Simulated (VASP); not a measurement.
SmScO3:

```
Sm Sc O
1.0
     5.76220    0.00000    0.00000
     0.00000    7.96740    0.00000
     0.00000    0.00000    5.53430
Sm Sc O
4 4 12
Direct
  0.94310 0.25000 0.01460
  0.05690 0.75000 0.98540
  0.55690 0.75000 0.51460
  0.44310 0.25000 0.48540
  0.50000 0.00000 0.00000
  0.50000 0.50000 0.00000
  0.00000 0.00000 0.50000
  0.00000 0.50000 0.50000
  0.30560 0.93940 0.69860
  0.69440 0.43940 0.30140
  0.19440 0.06060 0.19860
  0.80560 0.56060 0.80140
  0.69440 0.06060 0.30140
  0.30560 0.56060 0.69860
  0.80560 0.93940 0.80140
  0.19440 0.43940 0.19860
  0.54880 0.25000 0.88820
  0.45120 0.75000 0.11180
  0.95120 0.75000 0.38820
  0.04880 0.25000 0.61180
```

| Quantity | Value |
| --- | --- |
| Program | VASP 6.6.1 |
| Task | relaxation of cell and atoms |
| Functional | PBE |
| Potentials or basis | VASP PAW PBE potentials, release 64 (Sm_3, Sc_sv, O), 4f in core |
| Cutoff | 600 eV |
| k mesh | 4 × 3 × 4 |
| Occupations | gaussian, width 0.05 eV |
| Spin | no spin polarisation |

At the start: pressure 3.5 GPa; volume 12.70 Å³/atom.

How do energy, volume and symmetry change on relaxing?

Over 21 steps the energy falls by 5.8 meV/atom and the volume is 12.96 Å³/atom (+2.0 %); space group Pnma (No. 62, to 0.05 Å).

Step by step:
| step | energy change (eV) | largest force (eV/Å) | pressure (GPa) | volume (Å³) |
| --- | --- | --- | --- | --- |
| 1 | 0.0000 | 0.3560 | 3.52 | 254.08 |
| 2 | -0.0415 | 0.1735 | -3.36 | 264.47 |
| 3 | -0.0850 | 0.2354 | -0.60 | 260.06 |
| 4 | -0.1054 | 0.1130 | -0.22 | 259.39 |
| 5 | -0.1105 | 0.0755 | 0.09 | 258.88 |
| 6 | -0.1132 | 0.0623 | -0.04 | 259.10 |
| 7 | -0.1144 | 0.0615 | -0.19 | 259.35 |
| 8 | -0.1156 | 0.0276 | 0.21 | 258.77 |
| 9 | -0.1156 | 0.0300 | 0.18 | 258.80 |
| 10 | -0.1162 | 0.0150 | -0.05 | 259.18 |
| 11 | -0.1162 | 0.0145 | -0.02 | 259.12 |
| 12 | -0.1162 | 0.0145 | -0.01 | 259.10 |
| 13 | -0.1163 | 0.0108 | -0.01 | 259.11 |
| 14 | -0.1164 | 0.0122 | -0.01 | 259.11 |
| 15 | -0.1165 | 0.0086 | 0.01 | 259.08 |
| 16 | -0.1165 | 0.0085 | 0.04 | 259.03 |
| 17 | -0.1166 | 0.0066 | -0.05 | 259.18 |
| 18 | -0.1166 | 0.0070 | -0.05 | 259.18 |
| 19 | -0.1166 | 0.0054 | -0.02 | 259.16 |
| 20 | -0.1166 | 0.0050 | -0.01 | 259.15 |
| 21 | -0.1166 | 0.0045 | -0.02 | 259.14 |

Final structure:
```xyz
20
Lattice="5.8089 0.0000 0.0000 0.0000 8.0407 0.0000 0.0000 0.0000 5.5481" Properties=species:S:1:pos:R:3 pbc="T T T"
Sm    5.4635    2.0102    0.1001
Sm    0.3454    6.0305    5.4480
Sm    3.2499    6.0305    2.8742
Sm    2.5590    2.0102    2.6739
Sc    2.9045    0.0000    5.5481
Sc    2.9045    4.0203    5.5481
Sc    0.0000    0.0000    2.7740
Sc    0.0000    4.0203    2.7740
O     1.7580    7.5368    3.8599
O     4.0509    3.5164    1.6882
O     1.1464    0.5039    1.0859
O     4.6625    4.5242    4.4622
O     4.0509    0.5039    1.6882
O     1.7580    4.5242    3.8599
O     4.6625    7.5368    4.4622
O     1.1464    3.5164    1.0859
O     3.1813    2.0102    4.8881
O     2.6276    6.0305    0.6600
O     5.5321    6.0305    2.1140
O     0.2768    2.0102    3.4340
```

Run time: the PBE cell relaxation behind this (20 atoms in its input) took 2.6 h of wall time on one MPI rank of Intel Xeon Platinum 8375C (Ice Lake). Launch command: `mpirun -np 1 vasp_std > vasp.out`. The host was shared, so the time is rough.
